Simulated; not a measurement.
# WN2: how the settings move a single-point run

Question: which choices in the input matter for WN2?

Computed with an electronic-structure code (reference: DFT, PBE, plane waves, PAW, unless a step's input says otherwise).

1 further run of the same task is left out (it didn't finish).

### 1 Starting point

Symmetry: R-3m, No. 166, trigonal system. The conventional cell has a = 3.004 Å, b = 3.004 Å, c = 14.216 Å, α = 90.00°, β = 90.00°, γ = 120.00°. W (site symmetry -3m) has 6 N at 2.02 Å as nearest neighbours. Around N (site symmetry 3m) lie 3 W at 2.02 Å.

Structure file:

```xyz
3
Lattice="1.5021 0.8673 4.7387 -1.5021 0.8673 4.7387 0.0000 -1.7345 4.7387" Properties=species:S:1:pos:R:3 pbc="T T T"
W     0.0000    0.0000    0.0000
N     0.0000    0.0000    3.7117
N     0.0000    0.0000   10.5044
```

### 2 Reference

File input.yaml:

```yaml
crystal:
  lattice:
    - [1.5021475338, 0.867265283, 4.7386986538]
    - [-1.5021475338, 0.867265283, 4.7386986538]
    - [0.0, -1.734530566, 4.7386986537]
  atoms:
    - { symbol: W, position: [0.0, 0.0, 0.0] }
    - { symbol: "N", position: [0.2610900825, 0.2610900825, 0.2610900825] }
    - { symbol: "N", position: [0.7389099175, 0.7389099175, 0.7389099175] }
kpoints:
  mp_grid: { grid: [6, 6, 6] }
hamiltonian:
  xc: pbe
scf:
  occupations: { method: fixed }
  n_extra_bands: 4
output:
  forces: true
  stress: true
  eigenvalues: true
```

Started as:

```
dft run input.yaml --threads 4 --pin off --max-ram 3686MiB --backend cpu --events-out ev --progress --plain --runs-dir out
```

The main lines of its log:

```text
[...]
Basis set: ecut = 420 eV, 693 PW (Γ), FFT grids on a1−a3, a2−a3, a3, exchange–correlation on 48×48×72 points (8 copies of the dense FFT grid, shifted against one another)
[...]
k-points: 32 of 216
[...]
SCF iter   1: F=—  HF=-11152.362388 eV  |F-HF|=—  |Δ(HF+E_count)|=         —  Δρ=1.11e-2  dr2=6.23e-2  ethr=1.77e-3  ⟨swp⟩=4.8  Hψ=2478  notcnv=0  defer=60
preconditioner: auto → none  [insulator: Δε(μ)=0.401 eV  Ē_g=9.878 eV  n_scr=8 (ndim 8)  ℏωp=24.4 eV  f_vac=0.065  ε∞_Penn≈7.1]
SCF iter   2: F=—  HF=-11152.366318 eV  |F-HF|=—  |Δ(HF+E_count)|=   3.93e-3  Δρ=1.35e-2  dr2=9.32e-2  ethr=2.59e-4  ⟨swp⟩=2.8  Hψ=1069  notcnv=0  defer=62
[...]
SCF iter   6: F=—  HF=-11152.349872 eV  |F-HF|=—  |Δ(HF+E_count)|=   9.33e-6  Δρ=2.30e-5  dr2=1.04e-7  ethr=1.23e-8  ⟨swp⟩=2.1  Hψ=871  notcnv=0  defer=13
SCF iter   7: F=-11152.349872 eV  HF=-11152.349872 eV  |F-HF|=1.22e-8  |Δ(HF+E_count)|=   2.19e-8  Δρ=8.12e-6  dr2=1.74e-8  ethr=4.17e-10  ⟨swp⟩=8.8  Hψ=2782  notcnv=0
[...]
SCF converged after 7 iterations
Free energy (F): -11152.349872 eV
[...]
E sigma→0 (E₀):  -11152.349872 eV
Fermi energy:    11.279132 eV
[...]
  P = ⅓ Tr σ = 6.2336 GPa (62.336 kbar)
[...]
```

It took 0.84 s on 4 threads of Arm Neoverse N1, shared host; peak memory 0.3 GiB.

### 3 Changing settings: accuracy high

input.yaml, as its differences from that of step 2:

```diff
@@ -20 +20,2 @@
   eigenvalues: true
+accuracy: high
```

Started as:

```
dft run input.yaml --threads 4 --pin off --max-ram 3686MiB --backend cpu --events-out ev --progress --plain --runs-dir out
```

Standard output, shortened:

```text
Warning: RAYON_NUM_THREADS=4 ignored (pool sized by the plan → 4); use --threads N
[...]
scf.n_extra_bands = 4 over 12 filled bands (N_el = 24.0): the run solves 16 bands
[...]
Pseudopotentials: kind: paw
Pseudopotential: W, paw, valence charge 14, recommended cutoff 420 eV (normal), W.paw
Pseudopotential: N, paw, valence charge 5, recommended cutoff 420 eV (normal), N.paw
Functional definition: PBE
[...]
Crystal: 3 atoms, lattice volume = 37.040 Å³
Basis set: ecut = 420 eV, 693 PW (Γ), FFT grids on a1−a3, a2−a3, a3, exchange–correlation on 50×50×80 points (8 copies of the dense FFT grid, shifted against one another)
Bands: 16, of which v1, the nominal top of the filled ones, is band 12 counted from 1 (11 counted from 0)
Symmetry: 12 space group operations
Space group: R-3m (ITA 166), of the structure as read, at distance tolerance 3.3e-5 Å
k-points: 32 of 216
[...]
SCF iter   1: F=—  HF=-11152.362393 eV  |F-HF|=—  |Δ(HF+E_count)|=         —  Δρ=1.11e-2  dr2=6.23e-2  ethr=1.77e-3  ⟨swp⟩=4.8  Hψ=2478  notcnv=0  defer=60
[...]
SCF iter   9: F=-11152.349872 eV  HF=-11152.349872 eV  |F-HF|=1.82e-12  |Δ(HF+E_count)|=  1.66e-10  Δρ=2.15e-7  dr2=1.21e-11  ethr=1.00e-12  ⟨swp⟩=6.1  Hψ=3055  notcnv=0
[...]
SCF converged after 9 iterations
Free energy (F): -11152.349872 eV
[...]
E sigma→0 (E₀):  -11152.349872 eV
Fermi energy:    11.279166 eV
[...]
--- Forces (eV/Å), atoms counted from 1 ---
  atom   1  W      0.00000000     0.00000000     0.00000000
  atom   2  N      0.00000000     0.00000000    -0.30846068
  atom   3  N      0.00000000    -0.00000000     0.30846068
[...]
--- Stress (GPa, compression-positive) ---
        6.195968       0.000000       0.000000
        0.000000       6.195968      -0.000000
        0.000000      -0.000000       6.310097
  P = ⅓ Tr σ = 6.2340 GPa (62.340 kbar)
--- Band table (eV; the first three rows and the last of 32) ---
  k-point 0: bands = ["-63.8340", "-28.0307", "-27.8331", "-27.8331", "-5.1512", "-1.2897", "4.9889", "5.3220", "5.3220", "11.0628", "11.1483", "11.1483", "11.5347", "11.5347", "14.8582", "19.0405"]
[...]
```

Run time: 1.1 s. Hardware: 4 threads of Arm Neoverse N1, shared host; peak memory 0.3 GiB.

The changed input (accuracy level) leaves the energy the same to the digits printed.

### 4 Variant: ecutwfc 300

input.yaml, as its differences from that of step 2:

```diff
@@ -20 +20,3 @@
   eigenvalues: true
+basis:
+  ecutwfc: 300
```

Started as:

```
dft run input.yaml --threads 4 --pin off --max-ram 3686MiB --backend cpu --events-out ev --progress --plain --runs-dir out
```

Standard output, shortened:

```text
Warning: basis.ecutwfc = 300 eV is below the records' recommended 420 eV, and the density's cutoff is lower with it unless basis.ecutrho_ratio is high enough to keep the records' density cutoff: compare with a run at a higher cutoff
Warning: RAYON_NUM_THREADS=4 ignored (pool sized by the plan → 4); use --threads N
[...]
scf.n_extra_bands = 4 over 12 filled bands (N_el = 24.0): the run solves 16 bands
[...]
Pseudopotentials: kind: paw
Pseudopotential: W, paw, valence charge 14, recommended cutoff 420 eV (normal), W.paw
Pseudopotential: N, paw, valence charge 5, recommended cutoff 420 eV (normal), N.paw
Functional definition: PBE
[...]
Crystal: 3 atoms, lattice volume = 37.040 Å³
Basis set: ecut = 300 eV, 427 PW (Γ), FFT grids on a1−a3, a2−a3, a3, exchange–correlation on 36×36×60 points (8 copies of the dense FFT grid, shifted against one another)
Bands: 16, of which v1, the nominal top of the filled ones, is band 12 counted from 1 (11 counted from 0)
Symmetry: 12 space group operations
[...]
k-points: 32 of 216
[...]
SCF iter   1: F=—  HF=-11151.784408 eV  |F-HF|=—  |Δ(HF+E_count)|=         —  Δρ=1.42e-2  dr2=5.14e-2  ethr=1.77e-3  ⟨swp⟩=4.6  Hψ=2423  notcnv=0  defer=57
[...]
SCF iter   8: F=-11151.778049 eV  HF=-11151.778049 eV  |F-HF|=1.02e-10  |Δ(HF+E_count)|=   1.03e-8  Δρ=5.39e-7  dr2=6.07e-11  ethr=5.30e-11  ⟨swp⟩=2.5  Hψ=1719  notcnv=0
[...]
SCF converged after 8 iterations
Free energy (F): -11151.778049 eV
[...]
E sigma→0 (E₀):  -11151.778049 eV
Fermi energy:    11.292226 eV
[...]
--- Forces (eV/Å), atoms counted from 1 ---
  atom   1  W      0.00000000    -0.00000000     0.00000000
  atom   2  N      0.00000000     0.00000000    -0.22551994
  atom   3  N      0.00000000    -0.00000000     0.22551994
[...]
--- Stress (GPa, compression-positive) ---
        5.661499       0.000000       0.000000
        0.000000       5.661499       0.000000
        0.000000       0.000000       5.545016
  P = ⅓ Tr σ = 5.6227 GPa (56.227 kbar)
--- Band table (eV; the first three rows and the last of 32) ---
  k-point 0: bands = ["-63.8659", "-28.0444", "-27.8473", "-27.8473", "-5.1810", "-1.3417", "5.0113", "5.3482", "5.3482", "11.0785", "11.1806", "11.1806", "11.5423", "11.5423", "14.8771", "19.0040"]
[...]
```

Wall time 0.84 s (4 threads of Arm Neoverse N1, shared host); peak memory 0.28 GiB.

Changing the cutoff moves the energy by +190.6 meV/atom, and the pressure goes from 6.2 to 5.6 GPa and the largest force goes from 0.31 to 0.23 eV/Å. The lower cutoff gives the higher energy: the smaller basis describes the state less well. The log warns that the cutoff is under what these potentials recommend, so the shift is basis error.

### 5 Changing settings: occupations.method methfessel_paxton, occupations.width 0.05

input.yaml, as its differences from that of step 2:

```diff
@@ -14,3 +14,3 @@
 scf:
-  occupations: { method: fixed }
+  occupations: { method: methfessel_paxton, width: 0.05 }
   n_extra_bands: 4
```

Started as:

```
dft run input.yaml --threads 4 --pin off --max-ram 3686MiB --backend cpu --events-out ev --progress --plain --runs-dir out
```

Standard output, shortened:

```text
Warning: RAYON_NUM_THREADS=4 ignored (pool sized by the plan → 4); use --threads N
[...]
scf.n_extra_bands = 4 over 12 filled bands (N_el = 24.0): the run solves 16 bands
[...]
Pseudopotentials: kind: paw
Pseudopotential: W, paw, valence charge 14, recommended cutoff 420 eV (normal), W.paw
Pseudopotential: N, paw, valence charge 5, recommended cutoff 420 eV (normal), N.paw
Functional definition: PBE
[...]
Crystal: 3 atoms, lattice volume = 37.040 Å³
Basis set: ecut = 420 eV, 693 PW (Γ), FFT grids on a1−a3, a2−a3, a3, exchange–correlation on 48×48×72 points (8 copies of the dense FFT grid, shifted against one another)
Bands: 16, of which v1, the nominal top of the filled ones, is band 12 counted from 1 (11 counted from 0)
Symmetry: 12 space group operations
Space group: R-3m (ITA 166), of the structure as read, at distance tolerance 3.3e-5 Å
k-points: 32 of 216
[...]
Free energy (F): -11152.349871 eV
[...]
E sigma→0 (E₀):  -11152.349874 eV
Entropy (-TS):   0.000013 eV (0.004 meV/atom)
Fermi energy:    11.408675 eV
Step filling:    the computed levels leave a gap of 0.2553 eV = 5.1 smearing widths at the electron count; against every level under it full and every level over it empty, smearing changes F+E_penalty+E_count by +9.00e-4 meV and its σ→0 estimate by -2.40e-3 meV
[...]
--- Forces (eV/Å), atoms counted from 1 ---
  atom   1  W      0.00000000    -0.00000000    -0.00000000
  atom   2  N      0.00000000     0.00000000    -0.30844763
  atom   3  N      0.00000000    -0.00000000     0.30844763
[...]
--- Stress (GPa, compression-positive) ---
        6.194730       0.000000       0.000000
        0.000000       6.194730      -0.000000
        0.000000      -0.000000       6.310524
  P = ⅓ Tr σ = 6.2333 GPa (62.333 kbar)
--- Band table (eV; the first three rows and the last of 32) ---
  k-point 0: bands = ["-63.8343", "-28.0310", "-27.8334", "-27.8334", "-5.1513", "-1.2897", "4.9888", "5.3219", "5.3219", "11.0628", "11.1483", "11.1483", "11.5345", "11.5345", "14.8581", "19.0405"]
[...]
```

Wall time 0.88 s (4 threads of Arm Neoverse N1, shared host); peak memory 0.3 GiB.

Changing the smearing hardly moves the energy: 0.0 meV/atom. Cost: 6 SCF cycles against 7.

### 6 Changed: occupations.method fermi_dirac, occupations.width 0.001

input.yaml, as its differences from that of step 2:

```diff
@@ -14,3 +14,3 @@
 scf:
-  occupations: { method: fixed }
+  occupations: { method: fermi_dirac, width: 0.001 }
   n_extra_bands: 4
```

Started as:

```
dft run input.yaml --threads 4 --pin off --max-ram 3686MiB --backend cpu --events-out ev --progress --plain --runs-dir out
```

Standard output, shortened:

```text
Warning: RAYON_NUM_THREADS=4 ignored (pool sized by the plan → 4); use --threads N
[...]
scf.n_extra_bands = 4 over 12 filled bands (N_el = 24.0): the run solves 16 bands
[...]
Pseudopotentials: kind: paw
Pseudopotential: W, paw, valence charge 14, recommended cutoff 420 eV (normal), W.paw
Pseudopotential: N, paw, valence charge 5, recommended cutoff 420 eV (normal), N.paw
Functional definition: PBE
[...]
Crystal: 3 atoms, lattice volume = 37.040 Å³
Basis set: ecut = 420 eV, 693 PW (Γ), FFT grids on a1−a3, a2−a3, a3, exchange–correlation on 48×48×72 points (8 copies of the dense FFT grid, shifted against one another)
Bands: 16, of which v1, the nominal top of the filled ones, is band 12 counted from 1 (11 counted from 0)
Symmetry: 12 space group operations
Space group: R-3m (ITA 166), of the structure as read, at distance tolerance 3.3e-5 Å
k-points: 32 of 216
[...]
SCF iter   1: F=—  HF=-11152.362384 eV  |F-HF|=—  |Δ(HF+E_count)|=         —  Δρ=1.11e-2  dr2=6.22e-2  ethr=1.77e-3  ⟨swp⟩=6.2  Hψ=2914  notcnv=0
[...]
SCF iter   7: F=-11152.349872 eV  HF=-11152.349872 eV  |F-HF|=1.29e-8  |Δ(HF+E_count)|=   1.79e-8  Δρ=8.41e-6  dr2=1.85e-8  ethr=4.17e-10  ⟨swp⟩=6.5  Hψ=2288  notcnv=0
[...]
SCF converged after 7 iterations
Free energy (F): -11152.349872 eV
[...]
E sigma→0 (E₀):  -11152.349872 eV
Fermi energy:    11.407402 eV
[...]
--- Forces (eV/Å), atoms counted from 1 ---
  atom   1  W      0.00000000     0.00000000     0.00000000
  atom   2  N      0.00000000     0.00000000    -0.30850764
  atom   3  N      0.00000000    -0.00000000     0.30850764
[...]
--- Stress (GPa, compression-positive) ---
        6.195589       0.000000       0.000000
        0.000000       6.195589      -0.000000
        0.000000      -0.000000       6.309757
  P = ⅓ Tr σ = 6.2336 GPa (62.336 kbar)
--- Band table (eV; the first three rows and the last of 32) ---
  k-point 0: bands = ["-63.8342", "-28.0309", "-27.8333", "-27.8333", "-5.1512", "-1.2897", "4.9889", "5.3220", "5.3220", "11.0627", "11.1483", "11.1483", "11.5346", "11.5346", "14.8581", "19.0405"]
[...]
```

Run time: 0.93 s. Hardware: 4 threads of Arm Neoverse N1, shared host; peak memory 0.3 GiB.

The changed input (smearing) leaves the energy the same to the digits printed.

### 7 Changed: occupations.method cold, occupations.width 0.2

input.yaml, as its differences from that of step 2:

```diff
@@ -14,3 +14,3 @@
 scf:
-  occupations: { method: fixed }
+  occupations: { method: cold, width: 0.2 }
   n_extra_bands: 4
```

Started as:

```
dft run input.yaml --threads 4 --pin off --max-ram 3686MiB --backend cpu --events-out ev --progress --plain --runs-dir out
```

Standard output, shortened:

```text
Warning: RAYON_NUM_THREADS=4 ignored (pool sized by the plan → 4); use --threads N
[...]
scf.n_extra_bands = 4 over 12 filled bands (N_el = 24.0): the run solves 16 bands
[...]
Pseudopotentials: kind: paw
Pseudopotential: W, paw, valence charge 14, recommended cutoff 420 eV (normal), W.paw
Pseudopotential: N, paw, valence charge 5, recommended cutoff 420 eV (normal), N.paw
Functional definition: PBE
[...]
Crystal: 3 atoms, lattice volume = 37.040 Å³
Basis set: ecut = 420 eV, 693 PW (Γ), FFT grids on a1−a3, a2−a3, a3, exchange–correlation on 48×48×72 points (8 copies of the dense FFT grid, shifted against one another)
Bands: 16, of which v1, the nominal top of the filled ones, is band 12 counted from 1 (11 counted from 0)
Symmetry: 12 space group operations
Space group: R-3m (ITA 166), of the structure as read, at distance tolerance 3.3e-5 Å
k-points: 32 of 216
[...]
Free energy (F): -11152.343006 eV
[...]
E sigma→0 (E₀):  -11152.346231 eV
Entropy (-TS):   0.009673 eV (3.224 meV/atom)
Fermi energy:    11.374948 eV
Step filling:    the computed levels leave a gap of 0.2624 eV = 1.3 smearing widths at the electron count; against every level under it full and every level over it empty, smearing changes F+E_penalty+E_count by +6.897 meV and its σ→0 estimate by +3.673 meV
[...]
--- Forces (eV/Å), atoms counted from 1 ---
  atom   1  W      0.00000000     0.00000000     0.00000000
  atom   2  N      0.00000000     0.00000000    -0.32332801
  atom   3  N      0.00000000    -0.00000000     0.32332801
[...]
--- Stress (GPa, compression-positive) ---
        6.265583       0.000000       0.000000
        0.000000       6.265583      -0.000000
        0.000000      -0.000000       6.268903
  P = ⅓ Tr σ = 6.2667 GPa (62.667 kbar)
--- Band table (eV; the first three rows and the last of 32) ---
  k-point 0: bands = ["-63.8281", "-28.0249", "-27.8280", "-27.8280", "-5.1523", "-1.2908", "4.9874", "5.3234", "5.3234", "11.0584", "11.1485", "11.1485", "11.5385", "11.5385", "14.8598", "19.0396"]
[...]
```

It took 0.93 s on 4 threads of Arm Neoverse N1, shared host; peak memory 0.3 GiB.

Changing the smearing moves the energy by +1.2 meV/atom (σ→0 values).

### 8 Variant: ecutrho_ratio 8

input.yaml, as its differences from that of step 2:

```diff
@@ -16,2 +16,3 @@
   n_extra_bands: 4
+  max_iter: 73
 output:
@@ -20 +21,3 @@
   eigenvalues: true
+basis:
+  ecutrho_ratio: 8
```

Started as:

```
dft run input.yaml --threads 4 --pin off --max-ram 3686MiB --backend cpu --events-out ev --progress --plain --runs-dir out
```

Standard output, shortened:

```text
Warning: RAYON_NUM_THREADS=4 ignored (pool sized by the plan → 4); use --threads N
[...]
scf.n_extra_bands = 4 over 12 filled bands (N_el = 24.0): the run solves 16 bands
[...]
Pseudopotentials: kind: paw
Pseudopotential: W, paw, valence charge 14, recommended cutoff 420 eV (normal), W.paw
Pseudopotential: N, paw, valence charge 5, recommended cutoff 420 eV (normal), N.paw
Functional definition: PBE
[...]
Crystal: 3 atoms, lattice volume = 37.040 Å³
Basis set: ecut = 420 eV, 693 PW (Γ), FFT grids on a1−a3, a2−a3, a3, exchange–correlation on 60×60×96 points (8 copies of the dense FFT grid, shifted against one another)
Bands: 16, of which v1, the nominal top of the filled ones, is band 12 counted from 1 (11 counted from 0)
Symmetry: 12 space group operations
Space group: R-3m (ITA 166), of the structure as read, at distance tolerance 3.3e-5 Å
k-points: 32 of 216
[...]
SCF iter   7: F=-11152.349885 eV  HF=-11152.349885 eV  |F-HF|=1.25e-8  |Δ(HF+E_count)|=  8.06e-10  Δρ=8.28e-6  dr2=1.84e-8  ethr=4.17e-10  ⟨swp⟩=8.8  Hψ=2807  notcnv=0
[...]
SCF converged after 7 iterations
Free energy (F): -11152.349885 eV
[...]
E sigma→0 (E₀):  -11152.349885 eV
Fermi energy:    11.279135 eV
[...]
--- Forces (eV/Å), atoms counted from 1 ---
  atom   1  W     -0.00000000     0.00000000     0.00000000
  atom   2  N      0.00000000     0.00000000    -0.30851596
  atom   3  N      0.00000000    -0.00000000     0.30851596
[...]
--- Stress (GPa, compression-positive) ---
        6.195657       0.000000       0.000000
        0.000000       6.195657      -0.000000
        0.000000      -0.000000       6.309747
  P = ⅓ Tr σ = 6.2337 GPa (62.337 kbar)
--- Band table (eV; the first three rows and the last of 32) ---
  k-point 0: bands = ["-63.8342", "-28.0309", "-27.8333", "-27.8333", "-5.1512", "-1.2897", "4.9889", "5.3220", "5.3220", "11.0627", "11.1483", "11.1483", "11.5346", "11.5346", "14.8581", "19.0405"]
[...]
```

It took 0.97 s on 4 threads of Arm Neoverse N1, shared host; peak memory 0.32 GiB.

Changing the numerical grids hardly moves the energy: 0.0 meV/atom.

### 9 Comparison

```
                                                            run     ending        energy change  pressure (GPa)  gap (eV)  force (eV/Å)  cycles    time
                                                      reference  converged                    0             6.2      0.26          0.31       7  0.84 s
                                               1: accuracy high  converged         0.0 meV/atom             6.2      0.26          0.31       9   1.1 s
                                                 2: ecutwfc 300  converged      +190.6 meV/atom             5.6      0.25          0.23       8  0.84 s
3: occupations.method methfessel_paxton, occupations.width 0.05  converged   0.0 meV/atom (σ→0)             6.2      0.26          0.31       6  0.88 s
     4: occupations.method fermi_dirac, occupations.width 0.001  converged   0.0 meV/atom (σ→0)             6.2      0.26          0.31       7  0.93 s
              5: occupations.method cold, occupations.width 0.2  converged  +1.2 meV/atom (σ→0)             6.3      0.26          0.32       7  0.93 s
                                             6: ecutrho_ratio 8  converged         0.0 meV/atom             6.2      0.26          0.31       7  0.97 s
```

Residual by cycle in the longest SCF loop of each run; runs are numbered as in the table. The quantity is the density residual dr2, in eV.

```
cycle  reference    run 1    run 2   run 3    run 4   run 5    run 6
    1     0.0623   0.0623   0.0514  0.0622   0.0622  0.0618   0.0622
    2     0.0932   0.0932   0.0253  0.0893   0.0928   0.338   0.0931
    3    0.00175  0.00175   0.0131  4.2e-4  0.00177  0.0101  0.00176
    4     1.2e-4   1.2e-4  0.00205  2.9e-5   1.2e-4  7.1e-5   1.2e-4
    5     2.9e-6   2.9e-6   1.1e-4  7.9e-7   3.0e-6  1.3e-5   3.0e-6
    6     1.0e-7   1.0e-7   1.0e-6  5.1e-8   1.1e-7  4.7e-7   1.4e-7
    7     1.7e-8   1.7e-8   1.3e-8       -   1.9e-8  3.6e-8   1.8e-8
    8          -  8.1e-10  6.1e-11       -        -       -        -
    9          -  1.2e-11        -       -        -       -        -
```

Run 2 ran under the cutoff that the potentials recommend, as the log warns, so basis error is mixed into its values. The gap of the reference lacks spin-orbit coupling, though the cell holds W.
